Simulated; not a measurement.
The system is LuSb.

```
CELL_PARAMETERS angstrom
0.00000 3.03933 3.03933
3.03933 0.00000 3.03933
3.03933 3.03933 0.00000
ATOMIC_POSITIONS crystal
Lu 0.00000 0.00000 0.00000
Sb 0.50000 0.50000 0.50000
```

The cell is a database's computed one.

```yaml
Program: an electronic-structure code
Task: relaxation of cell and atoms
Functional: PBEsol
Potentials_or_basis: all-electron LAPW, scalar-relativistic
Basis_error_allowed: 0.001 eV/atom
k_mesh: 8 × 8 × 8
Occupations: fermi-dirac, width 0.05 eV
Spin: no spin polarisation
```

At the start: volume 28.08 Å³/atom.

**Question.** How do energy, volume and symmetry change on relaxing?

**Answer.** Over 5 steps the energy falls by 8.7 meV/atom and the volume is 26.99 Å³/atom (-3.9 %); space group Fm-3m (No. 225, to 0.05 Å).

The path:
```tsv
step	energy change (eV)	largest force (eV/Å)	volume (Å³)
1	0.0000	0.0000	56.15
2	-0.0063	0.0000	52.33
3	-0.0174	0.0000	54.07
4	-0.0174	0.0000	53.98
5	-0.0174	0.0000	53.98
```

Final structure:
```yaml
crystal:
  lattice:
    - [0.00000, 2.99958, 2.99958]
    - [2.99958, 0.00000, 2.99958]
    - [2.99958, 2.99958, 0.00000]
  atoms:
    - { symbol: Lu, position: [0.00000, 0.00000, 0.00000] }
    - { symbol: Sb, position: [0.50000, 0.50000, 0.50000] }
```

Run time: the PBEsol cell relaxation behind this (2 atoms in its input) took 35 s on one thread of AMD EPYC 7R43 (Zen 3), with a peak memory of 0.39 GiB. Launch command: `dft run input.yaml --threads 1 --pin off --max-ram 3072MiB --backend cpu --events-out ev --progress --plain --runs-dir out`. The host was shared, and the program was a development build.
